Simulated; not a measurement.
Input and command of a calculation (plane waves; scalar-relativistic PAW potentials unless the input names others):

```yaml
crystal:
  lattice:
    - [-2.9943248844, 2.9943248844, 4.2065202707]
    - [2.9943248844, -2.9943248844, 4.2065202707]
    - [2.9943248844, 2.9943248844, -4.2065202707]
  atoms:
    - { symbol: Cs, position: [0.0, 0.0, 0.0] }
    - { symbol: Li, position: [0.75, 0.25, 0.5] }
    - { symbol: W, position: [0.5, 0.5, 0.0] }
    - { symbol: O, position: [0.6142577227, 0.4373444514, 0.2969719533] }
    - { symbol: O, position: [0.1403724981, 0.3172857694, 0.7030280467] }
    - { symbol: O, position: [0.5626555486, 0.8596275019, 0.1769132713] }
    - { symbol: O, position: [0.6827142306, 0.3857422773, 0.8230867287] }
basis:
  ecutwfc: "40 Ry/bohr"
kpoints:
  mp_grid: { grid: [6, 6, 6] }
hamiltonian:
  xc: pbe
scf:
  occupations: { method: gaussian, width: 0.02 }
  max_iter: 60
output:
  forces: true
  eigenvalues: true
  stress: true
```

```bash
dft run input.yaml --threads 1 --pin off --max-ram 2560MiB --backend cpu --events-out ev --progress --plain --runs-dir out
```

What is wrong with this input?

The program refuses it, because of a cutoff in the wrong unit (basis.ecutwfc: 420 → "40 Ry/bohr"). With the sound run's settings it is accepted.

Abridged log:
```
Error: YAML parse error: error: line 15 column 12: unknown unit factor `Ry/bohr`
  --> <input>:15:12
   |
13 |     - { symbol: O, position: [0.6827142306, 0.3857422773, 0.8230867287] }
14 | basis:
15 |   ecutwfc: "40 Ry/bohr"
   |            ^ unknown unit factor `Ry/bohr`
16 | kpoints:
17 |   mp_grid: { grid: [6, 6, 6] }
   |
```